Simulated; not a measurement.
A relaxation computed with an electronic-structure code, from input to last step.

```yaml
crystal:
  lattice:
    - [4.56, 0.0, 0.0]
    - [0.0, 4.56, 0.0]
    - [0.0, 0.0, 4.56]
  atoms:
    - { symbol: Sc, position: [0.0, 0.5, 0.5] }
    - { symbol: Sc, position: [0.5, 0.0, 0.5] }
    - { symbol: Sc, position: [0.5, 0.5, 0.0] }
    - { symbol: In, position: [0.0, 0.0, 0.0] }
    - { symbol: B, position: [0.5, 0.5, 0.5] }
basis:
  ecutwfc: 420
kpoints:
  mp_grid: { grid: [4, 4, 4] }
hamiltonian:
  xc: pbe
scf:
  occupations: { method: gaussian, width: 0.1 }
  lower_state_search: "off"
output:
  forces: true
  stress: true
  eigenvalues: true
relax:
  adjacent_minimum: "off"
  f_tol: 0.04
  max_steps: 70
  cell: { stress_tol: 0.4 }
```

```bash
dft run input.yaml --threads 1 --pin off --max-ram 2560MiB --backend cpu --events-out ev --progress --plain --runs-dir out
```

Theory: DFT PBE, scalar-relativistic, plane waves, PAW.

Of 4 frames 4 are shown, positions in Å and forces in eV/Å; the SCF threshold varies from step to step. Steps run on the plane waves of an earlier cell, with a Pulay correction in the pressure. The basis is chosen afresh for the last frame, the zero of the energies, and at times for earlier ones too; energy and pressure step there, also at an unchanged geometry.

```xyz
5
Lattice="4.5600 0.0000 0.0000 0.0000 4.5600 0.0000 0.0000 0.0000 4.5600" Properties=species:S:1:pos:R:3:forces:R:3 pbc="T T T" step=1 free_energy_over_end_meV_per_atom=37.46 pressure_GPa=7.73
Sc    0.0000    2.2800    2.2800    0.0000    0.0000    0.0000
Sc    2.2800    0.0000    2.2800    0.0000    0.0000    0.0000
Sc    2.2800    2.2800    0.0000    0.0000    0.0000    0.0000
In    0.0000    0.0000    0.0000    0.0000    0.0000    0.0000
B     2.2800    2.2800    2.2800    0.0000    0.0000    0.0000
5
Lattice="4.7462 0.0000 0.0000 0.0000 4.7462 0.0000 0.0000 0.0000 4.7462" Properties=species:S:1:pos:R:3:forces:R:3 pbc="T T T" step=2 free_energy_over_end_meV_per_atom=7.23 pressure_GPa=-2.66
Sc    0.0000    2.3731    2.3731    0.0000    0.0000    0.0000
Sc    2.3731    0.0000    2.3731    0.0000    0.0000    0.0000
Sc    2.3731    2.3731    0.0000    0.0000    0.0000    0.0000
In    0.0000    0.0000    0.0000    0.0000    0.0000    0.0000
B     2.3731    2.3731    2.3731    0.0000    0.0000    0.0000
5
Lattice="4.6956 0.0000 0.0000 0.0000 4.6956 0.0000 0.0000 0.0000 4.6956" Properties=species:S:1:pos:R:3:forces:R:3 pbc="T T T" step=3 free_energy_over_end_meV_per_atom=0.59 pressure_GPa=-0.32
Sc    0.0000    2.3478    2.3478    0.0000    0.0000    0.0000
Sc    2.3478    0.0000    2.3478    0.0000    0.0000    0.0000
Sc    2.3478    2.3478    0.0000    0.0000    0.0000    0.0000
In    0.0000    0.0000    0.0000    0.0000    0.0000    0.0000
B     2.3478    2.3478    2.3478    0.0000    0.0000    0.0000
5
Lattice="4.6956 0.0000 0.0000 0.0000 4.6956 0.0000 0.0000 0.0000 4.6956" Properties=species:S:1:pos:R:3:forces:R:3 pbc="T T T" step=4 free_energy_over_end_meV_per_atom=0.00 pressure_GPa=-0.31
Sc    0.0000    2.3478    2.3478    0.0000    0.0000    0.0000
Sc    2.3478    0.0000    2.3478    0.0000    0.0000    0.0000
Sc    2.3478    2.3478    0.0000    0.0000    0.0000    0.0000
In    0.0000    0.0000    0.0000    0.0000    0.0000    0.0000
B     2.3478    2.3478    2.3478    0.0000    0.0000    0.0000
```

The run took 7.8 s on 1 thread of Intel(R) Xeon(R) Platinum 8375C CPU @ 2.90GHz (Ice Lake), on a shared host, peak memory 0.44 GiB.

The k mesh is coarse.